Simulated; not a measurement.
**HgI: stress in a strained cell**

Aim: deform HgI (zz strain of -2 %) and compute stress, forces and field gradients with LAPW, PAW and all-electron datasets made for the crystal.

Program: an electronic-structure code. Level of theory: DFT LDA, scalar-relativistic. These are calculated values, not measurements.

## (1) The system as given

It takes space group I4/mmm (No. 139, tetragonal). Conventional cell: a = 4.920 Å, b = 4.920 Å, c = 11.610 Å, α = 90.00°, β = 90.00°, γ = 90.00°. Hg (site symmetry 4mm) has 1 I at 2.68 Å and 1 Hg at 2.69 Å in its first shell of neighbours. I (site symmetry 4mm) is surrounded by 1 Hg at 2.68 Å.

Structure file:

```xyz
4
Lattice="-2.4600 2.4600 5.8050 2.4600 -2.4600 5.8050 2.4600 2.4600 -5.8050" Properties=species:S:1:pos:R:3 pbc="T T T"
Hg    0.0000    0.0000    1.3468
Hg    0.0000    0.0000   10.2632
I     0.0000    0.0000    4.0287
I     0.0000    0.0000    7.5813
```

Atoms are numbered in the order of the input: Hg1, Hg2, I3, I4.

## (2) The deformed structure

Space group I4/mmm before, I4/mmm after.

## (3) LAPW, all electrons

The input, input.yaml:

```yaml
crystal:
  lattice:
    - [-2.46, 2.46, 5.6889]
    - [2.46, -2.46, 5.6889]
    - [2.46, 2.46, -5.6889]
  atoms:
    - { symbol: Hg, position: [0.116, 0.116, 0.0] }
    - { symbol: Hg, position: [0.884, 0.884, 0.0] }
    - { symbol: I, position: [0.347, 0.347, 0.0] }
    - { symbol: I, position: [0.653, 0.653, 0.0] }
kpoints:
  mp_grid: { grid: [8, 8, 8] }
  band_path:
    path:
      - [0.0, 0.0, 0.0]
      - [0.0, 0.0, 0.5]
      - [0.25, 0.25, 0.25]
      - [0.0, 0.5, 0.0]
      - [0.0, 0.0, 0.0]
      - [0.5, 0.5, -0.5]
      - [0.2967469869, 0.7032530131, -0.2967469869]
      - [-0.2967469869, 0.2967469869, 0.2967469869]
      - [0.0, 0.0, 0.0]
    npoints: 5
scf:
  occupations: { method: fermi_dirac, width: 0.02 }
hamiltonian:
  xc: lda
  pseudopotentials: { kind: all_electron, lapw: { basis_error: 0.0005 } }
output:
  forces: true
  stress: true
  eigenvalues: true
```

Launch:

```bash
> dft run input.yaml --threads 1 --pin off --max-ram 4096MiB --backend cpu --events-out ev --progress --plain --runs-dir out
```

Standard output, cut to the lines that bear on the results:

```text
LAPW: plane waves up to 9.271 Å⁻¹, error target 5.0e-4 eV per atom; small_component_spin mean_spin; I in spheres of 1.308 Å, 25 of its electrons in bands, Dirac shells []; Hg in spheres of 1.320 Å, 44 of its electrons in bands, Dirac shells []
[...]
Pseudopotentials: kind: all_electron
Pseudopotential: Hg, LAPW, valence charge 44, Koelling and Harmon's equation, gaussian nucleus
Pseudopotential: I, LAPW, valence charge 25, Koelling and Harmon's equation, gaussian nucleus
Functional definition: SPW92
[...]
Crystal: 4 atoms, lattice volume = 137.708 Å³
Basis set: ecut = 327.48301580407133 eV, 1849 PW (Γ), FFT grids on a1+a3, a2+a3, a3, exchange–correlation at level 2
Bands: 83, of which v1, the nominal top of the filled ones, is band 69 counted from 1 (68 counted from 0)
Symmetry: 16 space group operations
Space group: I4/mmm (ITA 139), of the structure as read, at distance tolerance 5.2e-5 Å
k-points: 59 of 512
[...]
SCF iter   1: F=—  HF=-1454049.235157 eV  |F-HF|=—  |Δ(HF+E_count)|=         —  Δρ=1.65e-2  dr2=8.80e-1  ethr=6.37e-4  ⟨swp⟩=2.9  Hψ=30229  notcnv=0
[...]
the basis was enlarged: its passes take 11.2 MiB over the memory plan, 1 of 1 planned eigensolver slots
[...]
SCF iter   9: F=-1454048.797567 eV  HF=-1454048.797567 eV  |F-HF|=4.89e-9  |Δ(HF+E_count)|=   1.02e-7  Δρ=3.33e-6  dr2=2.04e-8  ethr=3.08e-10  ⟨swp⟩=3.0  Hψ=14143  notcnv=0
[...]
NSCF: frozen V_eff on 41 k-points
SCF converged after 9 iterations
Free energy (F): -1454048.797567 eV
[...]
E sigma→0 (E₀):  -1454048.797567 eV
Fermi energy:    10.002066 eV
[...]
--- Forces (eV/Å), atoms counted from 1 ---
  atom   1  Hg    -0.00000000     0.00000000    -0.98220243
  atom   2  Hg    -0.00000000     0.00000000     0.98220243
  atom   3  I     -0.00000000    -0.00000000     0.59768060
  atom   4  I      0.00000000     0.00000000    -0.59768060
[...]
--- Stress (GPa, compression-positive) ---
       -1.016941       0.000000       0.000000
        0.000000      -1.016941       0.000000
        0.000000       0.000000       2.017012
  P = ⅓ Tr σ = -0.0056 GPa (-0.056 kbar)
--- Band table (eV; the first three rows and the last of 59) ---
[...]
```

Run time: 2.1 min. Hardware: 1 thread of Intel Xeon 6975P-C (Granite Rapids), shared host; peak memory 1.3 GiB.

In short: pressure -0.01 GPa; gap 1.68 eV; largest force 0.982 eV/Å.

## (4) Frozen-core PAW

The input, input.yaml:

```yaml
crystal:
  lattice:
    - [-2.46, 2.46, 5.6889]
    - [2.46, -2.46, 5.6889]
    - [2.46, 2.46, -5.6889]
  atoms:
    - { symbol: Hg, position: [0.116, 0.116, 0.0] }
    - { symbol: Hg, position: [0.884, 0.884, 0.0] }
    - { symbol: I, position: [0.347, 0.347, 0.0] }
    - { symbol: I, position: [0.653, 0.653, 0.0] }
kpoints:
  mp_grid: { grid: [8, 8, 8] }
scf:
  occupations: { method: fermi_dirac, width: 0.02 }
hamiltonian:
  xc: lda
  pseudopotentials: { kind: paw }
output:
  forces: true
  stress: true
  eigenvalues: true
  efg: { contact_densities: true }
```

Launch:

```bash
> dft run input.yaml --threads 1 --pin off --max-ram 4096MiB --backend cpu --events-out ev --progress --plain --runs-dir out
```

Standard output:

```text
I, Hg: output.efg is read without spin–orbit coupling, which moves field gradients at and beside such atoms by some per cent and up to a factor of two; PAW files take it under magnetization.noncollinear and magnetization.spin_orbit
Engine: dft
Pseudopotentials: kind: paw
Pseudopotential: Hg, paw, valence charge 20, recommended cutoff 420 eV (normal)
Pseudopotential: I, paw, valence charge 17, recommended cutoff 420 eV (normal)
Functional definition: SPW92
  exchange = slater_x
  correlation = pw_c
Crystal: 4 atoms, lattice volume = 137.708 Å³
Basis set: ecut = 420 eV, 2671 PW (Γ)
Bands: 45, of which v1, the nominal top of the filled ones, is band 37 counted from 1 (36 counted from 0)
Symmetry: 16 space group operations
Space group: I4/mmm (ITA 139), of the structure as read, at distance tolerance 5.2e-5 Å
k-points: 59 of 512
Non-local potential: Hg, projectors of the file, l = 0: 3, l = 1: 2, l = 2: 2, l = 3: 1
Non-local potential: I, projectors of the file, l = 0: 2, l = 1: 2, l = 2: 2, l = 3: 2
PAW form: soft (Blöchl's): semilocal exchange-correlation on the pseudo side does not see the compensation charge
PAW frozen core: Hg, regenerated for the run's functional, and the local potential with it (the file was generated under x = pbe(κ = 0.804, μ = 0.2195149727645171), c = pbe(β = 0.06672455060314922))
PAW frozen core: I, regenerated for the run's functional, and the local potential with it (the file was generated under x = pbe(κ = 0.804, μ = 0.2195149727645171), c = pbe(β = 0.06672455060314922))
PAW one-centre angular grid: Hg, 590 points (default); XC on 64 Gauss nodes
PAW one-centre angular grid: I, 590 points (default); XC on 64 Gauss nodes
Initial density: superposition of atomic densities (neutral atoms: chi_scale 0, normalization atom), corrected by the library's trained network
Initial wavefunctions: pseudopotential atomic-orbital guess
Functional: x = slater, c = lda
SCF iter   1: F=—  HF=-41757.337419 eV  |F-HF|=—  |Δ(HF+E_count)|=         —  Δρ=4.18e-3  dr2=1.33e-2  ethr=1.77e-3  ⟨swp⟩=8.6  Hψ=12030  notcnv=0  defer=2
preconditioner: auto → Resta (q_TF=auto, 2.460 Å⁻¹)  ε∞=4.3  [insulator: Δε(μ)=1.775 eV  Ē_g=10.729 eV  σ=0.020 eV  W_gap=1.00  n_scr=32 (ndim 8)  ℏωp=19.5 eV  f_vac=0.118  D(μ)=0.00/eV (n_scr^D=0)  ε∞_Penn≈4.3]
SCF iter   2: F=—  HF=-41757.335006 eV  |F-HF|=—  |Δ(HF+E_count)|=   2.41e-3  Δρ=2.14e-3  dr2=3.83e-3  ethr=1.79e-5  ⟨swp⟩=2.3  Hψ=4584  notcnv=0  defer=128
SCF iter   3: F=—  HF=-41757.334227 eV  |F-HF|=—  |Δ(HF+E_count)|=   7.80e-4  Δρ=4.86e-4  dr2=2.76e-4  ethr=5.17e-6  ⟨swp⟩=2.6  Hψ=4095  notcnv=0  defer=69
automatic band count: iteration 3 solves 44 bands in place of 45: the levels show a gap, and the empty bands left out lie too high to hold charge; the band table lists the bands solved (type scf.n_extra_bands for more)
SCF iter   4: F=—  HF=-41757.334218 eV  |F-HF|=—  |Δ(HF+E_count)|=   8.27e-6  Δρ=1.21e-4  dr2=2.45e-5  ethr=3.73e-7  ⟨swp⟩=2.5  Hψ=4334  notcnv=0  defer=69
SCF iter   5: F=—  HF=-41757.334119 eV  |F-HF|=—  |Δ(HF+E_count)|=   9.91e-5  Δρ=3.73e-5  dr2=2.67e-6  ethr=3.31e-8  ⟨swp⟩=2.5  Hψ=3447  notcnv=0  defer=69
SCF iter   6: F=—  HF=-41757.334120 eV  |F-HF|=—  |Δ(HF+E_count)|=   1.07e-6  Δρ=9.87e-6  dr2=1.91e-7  ethr=3.60e-9  ⟨swp⟩=2.2  Hψ=4198  notcnv=0  defer=69
SCF iter   7: F=-41757.334120 eV  HF=-41757.334120 eV  |F-HF|=2.86e-9  |Δ(HF+E_count)|=   9.02e-8  Δρ=2.27e-6  dr2=7.80e-9  ethr=1.35e-10  ⟨swp⟩=8.6  Hψ=10350  notcnv=0
SCF 1 converged in 7 iterations: F = -41757.334120 eV  dr2 = 7.80e-9
SCF converged after 7 iterations
Free energy (F): -41757.334120 eV
Harris-Foulkes:  -41757.334120 eV  (|F-HF|=2.86e-9)
Internal energy: -41757.334120 eV  (E = F + TS)
E sigma→0 (E₀):  -41757.334120 eV
Fermi energy:    7.984002 eV
--- Per-component energies (eV) ---
  E_band       = -1746.136124
  E_kinetic    = 1588.866600
  E_local      = -10454.927241  (includes V_loc(G=0)·N_el)
  E_nonlocal   = -10.761775
  E_hartree    = 4822.826531
  E_xc         = -692.067959
  E_vxc        = -780.683190  (∫ρ·V_xc dr)
  E_paw        = -28629.959709  (= ΣΔE_a)
  E_vpaw       = -1734.289412  (= ΣTr[D̂ρ^β])
  E_aug_tail   = 0.001821  (compensation charges beyond the density's cutoff)
  E_ewald      = -8384.027003
  E_core_change = 2.714616  (= ΣΔE_core)
  E_smearing   = -0.000000  (= −TS)
  E_closure    = 0.000000  (closes the sum)
  Σ components = -41757.334120   (vs F -41757.334120, Δ=0.00e0)
--- Forces (eV/Å), atoms counted from 1 ---
  atom   1  Hg     0.00000000    -0.00000000    -0.98189118
  atom   2  Hg     0.00000000     0.00000000     0.98189118
  atom   3  I     -0.00000000    -0.00000000     0.59736288
  atom   4  I      0.00000000     0.00000000    -0.59736288
  max |Σ_I F_I| component: 1.11e-16 eV/Å
--- Stress (GPa, compression-positive) ---
       -1.023723       0.000000       0.000000
        0.000000      -1.023723       0.000000
        0.000000       0.000000       2.010908
  P = ⅓ Tr σ = -0.0122 GPa (-0.122 kbar)
--- PAW observables at the nuclei: V_zz in 10²¹ V/m², potentials from the cell's mean, atoms counted from 1 ---
  atom   1  Hg V_zz =   -48.424445   η = 0.0000   by run symmetry: allowed
            electrostatic potential = -16788.403402 V   contact ρ = 14075571.002961 e/Å³
  atom   2  Hg V_zz =   -48.424445   η = 0.0000   by run symmetry: allowed
            electrostatic potential = -16788.403402 V   contact ρ = 14075571.002961 e/Å³
  atom   3  I  V_zz =   +49.336060   η = 0.0000   by run symmetry: allowed
            electrostatic potential = -8889.362262 V   contact ρ = 1597668.498863 e/Å³
  atom   4  I  V_zz =   +49.336060   η = 0.0000   by run symmetry: allowed
            electrostatic potential = -8889.362262 V   contact ρ = 1597668.498863 e/Å³
--- Band table (eV; the first three rows and the last of 59) ---
  k-point 0: bands = ["-106.8138", "-106.8087", "-55.2739", "-55.1606", "-55.0607", "-55.0607", "-55.0509", "-55.0509", "-37.0167", "-37.0118", "-36.9613", "-36.9613", "-36.9607", "-36.9607", "-36.8283", "-36.8276", "-36.8274", "-36.8272", "-5.4075", "-4.4795", "-0.0880", "0.9713", "0.9713", "1.5544", "1.5772", "1.7045", "1.7045", "1.7111", "1.7667", "2.0816", "3.6978", "4.0748", "4.2832", "5.5741", "5.5741", "6.1493", "6.1493", "10.5915", "11.8738", "11.8738", "12.7996", "13.7622", "13.9290", "15.5179"]
  k-point 1: bands = ["-106.8138", "-106.8087", "-55.2739", "-55.1606", "-55.0608", "-55.0608", "-55.0509", "-55.0509", "-37.0167", "-37.0118", "-36.9614", "-36.9613", "-36.9607", "-36.9606", "-36.8283", "-36.8276", "-36.8274", "-36.8272", "-5.3522", "-4.5044", "-0.0831", "0.9431", "0.9689", "1.5299", "1.5867", "1.6643", "1.6645", "1.7490", "1.8065", "2.0450", "3.4320", "3.9030", "4.3215", "5.4523", "6.0753", "6.1303", "6.5962", "10.5930", "10.9051", "11.5760", "13.0925", "14.0621", "14.1977", "14.5510"]
  k-point 2: bands = ["-106.8138", "-106.8087", "-55.2739", "-55.1606", "-55.0608", "-55.0608", "-55.0509", "-55.0509", "-37.0167", "-37.0117", "-36.9616", "-36.9613", "-36.9607", "-36.9604", "-36.8281", "-36.8277", "-36.8273", "-36.8273", "-5.2198", "-4.5715", "-0.0757", "0.8819", "0.9637", "1.5096", "1.6130", "1.6289", "1.6395", "1.7816", "1.8556", "1.9972", "3.0957", "3.8533", "4.5683", "5.1759", "5.8765", "6.3588", "6.8847", "10.6615", "10.9785", "11.3367", "12.6230", "13.4767", "13.8471", "15.0780"]
  k-point 58: bands = ["-106.8138", "-106.8087", "-55.2739", "-55.1607", "-55.0608", "-55.0608", "-55.0509", "-55.0509", "-37.0169", "-37.0116", "-36.9618", "-36.9618", "-36.9602", "-36.9602", "-36.8282", "-36.8276", "-36.8275", "-36.8272", "-5.0506", "-4.8638", "-0.1256", "0.8784", "0.8784", "1.5310", "1.5824", "1.6007", "1.7187", "1.7581", "1.9072", "1.9072", "2.9271", "4.7867", "4.9441", "4.9441", "6.2111", "6.6489", "6.6489", "9.8980", "11.8150", "12.2439", "13.6060", "13.6060", "14.2456", "14.2456"]
```

Run time: 9.7 s. Hardware: 1 thread of Intel Xeon 6975P-C (Granite Rapids), shared host; peak memory 0.61 GiB.

In short: pressure -0.01 GPa; gap on the k mesh 1.78 eV; largest force 0.982 eV/Å; Vzz Hg1 -48.4 (η = 0.00), I3 49.3 (η = 0.00) (10²¹ V/m²).

(Continued in part 2 of 2.)
